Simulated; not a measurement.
The calculation used an electronic-structure code, DFT PBE, scalar-relativistic, plane waves, PAW. All cells share a 420 eV cutoff and Γ-centred k meshes spaced at most about 0.3 Å⁻¹ (about 0.25 or finer for metals, 2π included). No spin polarisation.

Each guess is relaxed in cell and atoms at zero pressure, on a coarse mesh first where it starts far from rest and then on a converged one. The steps can't lower the symmetry of the start, but it can rise. Energies are static (0 K, no zero-point motion).

Two unrelaxed guesses for SnSe2:

A.

```cif
data_structure
_symmetry_space_group_name_H-M 'Fmm2'
_symmetry_Int_Tables_number 42
_cell_length_a 5.4211
_cell_length_b 7.6684
_cell_length_c 9.3109
_cell_angle_alpha 90.000
_cell_angle_beta 90.000
_cell_angle_gamma 90.000
_cell_volume 387.06
loop_
_atom_site_label
_atom_site_type_symbol
_atom_site_symmetry_multiplicity
_atom_site_Wyckoff_symbol
_atom_site_fract_x
_atom_site_fract_y
_atom_site_fract_z
_atom_site_occupancy
Sn1 Sn 4 a 0.00000 0.00000 0.93711 1
Se1 Se 4 a 0.00000 0.00000 0.69983 1
Se2 Se 4 a 0.50000 0.00000 0.79212 1
```

B.

```cif
data_structure
_symmetry_space_group_name_H-M 'P4mm'
_symmetry_Int_Tables_number 99
_cell_length_a 4.5583
_cell_length_b 4.5583
_cell_length_c 4.6319
_cell_angle_alpha 90.000
_cell_angle_beta 90.000
_cell_angle_gamma 90.000
_cell_volume 96.24
loop_
_atom_site_label
_atom_site_type_symbol
_atom_site_symmetry_multiplicity
_atom_site_Wyckoff_symbol
_atom_site_fract_x
_atom_site_fract_y
_atom_site_fract_z
_atom_site_occupancy
Sn1 Sn 1 a 0.00000 0.00000 0.70455 1
Se1 Se 2 c 0.50000 0.00000 0.71452 1
```

Question: Where do they end, and which end is lower?

Answer: A ends lower, by 0.34 eV/atom. A: Fmm2 at 32.3 Å³/atom → Fmmm at 30.8 Å³/atom; B: P4mm at 32.1 Å³/atom → P4/mmm at 57.9 Å³/atom. Counting Se atoms around Sn (those within 1.25 times the shortest such distance or 1.15 times the sum of covalent radii), the end of A and the end of B both have Sn 4. End of A. Conventional cell: a = 3.886 Å, b = 7.980 Å, c = 11.929 Å. Around Sn lie 4 Se at 2.71 Å; Se is surrounded by 2 Sn at 2.71 Å and 2 Se at 2.93 Å. End of B. Conventional cell: a = 5.266 Å, c = 6.262 Å. Around Sn lie 4 Se at 2.63 Å; around Se lie 2 Sn at 2.63 Å.

Ends held by symmetry can be saddle points. Neither end is the lowest form computed: that has the cadmium iodide type, space group P-3m1 (No. 164), is reached from a cell as deposited in COD and lies 0.35 eV/atom below the better end. Weakly bound directions are ill-defined at this level, which has no dispersion term (Fmmm, P4/mmm), and this can change margins and order among such cells. Some structure types and database cells were kept out of the candidates from the start, so a known form may be missing.
